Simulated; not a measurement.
Runs of the program on Bi2Te2S (Tetradymite). It takes space group R-3m (No. 166, trigonal). Conventional cell: a = 4.325 Å, b = 4.325 Å, c = 30.071 Å, α = 90.00°, β = 90.00°, γ = 120.00°. Bi (site symmetry 3m) is surrounded by 3 S at 3.06 Å and 3 Te at 3.13 Å. Te (site symmetry 3m) is surrounded by 3 Bi at 3.13 Å. Around S (site symmetry -3m) lie 6 Bi at 3.06 Å.

| task | level | cell | cutoff (eV) | points for each segment of the path | gap on the mesh (eV) | pressure (GPa) | relaxed volume (Å³/atom) | largest force (eV/Å) |
| --- | --- | --- | --- | --- | --- | --- | --- | --- |
| band structure | PBEsol | as given | 420 | 14 | 0.17 | -4.0 | - | (b) |
| relaxation of cell and atoms | LDA | relaxed | 420 | - | 0.03 | 0.0 | 29.69 | - |
| band structure | r2SCAN | as given | 500 | 14 | 0.46 | -2.4 | - | (a) |
| relaxation of cell and atoms | PBEsol | relaxed | 420 | - | 0.08 | 0.0 | 30.58 | - |
| band structure | LDA | as given | 420 | 14 | 0.15 | -5.2 | - | 0.84 |

Alike in all rows: potentials or basis built-in PAW; no spin polarisation; k mesh 7 × 7 × 7; smearing fermi-dirac 0.05 eV.

Q: Estimate the missing entries.

A: (a) 0.99; (b) 0.77.

Caveats: spin-orbit coupling is left out, which as a rule narrows the gap of such compounds by several tenths of an eV; the PAW data sets come from PBE, with cores solved anew for the run's functional, which leaves a small shift of forces and pressure; odd divisions of the mesh miss points on the zone boundary, where band edges often lie, so the gap on the mesh can be too wide (some runs); the plane-wave basis is chosen anew once the cell has moved, so the energies of steps on either side of that aren't comparable (some runs).

A k mesh can miss the band edges, and the runs leave out spin-orbit coupling on Bi, Te.

Runs at the PBE level aren't shown here.

Wall times with 5 atoms in the input: PBEsol band structure, 32 s; LDA band structure, 47 s; LDA cell relaxation, 67 s; r2SCAN band structure, 75 s; PBEsol cell relaxation, 87 s. They ran on one thread of Intel Xeon at 2.3 GHz. Launch command: `dft run input.yaml --threads 1 --pin off --max-ram 3584MiB --backend cpu --events-out ev --progress --plain --runs-dir out`. Each time covers all that its run computed. The hosts were shared with other jobs. The program was a development build.
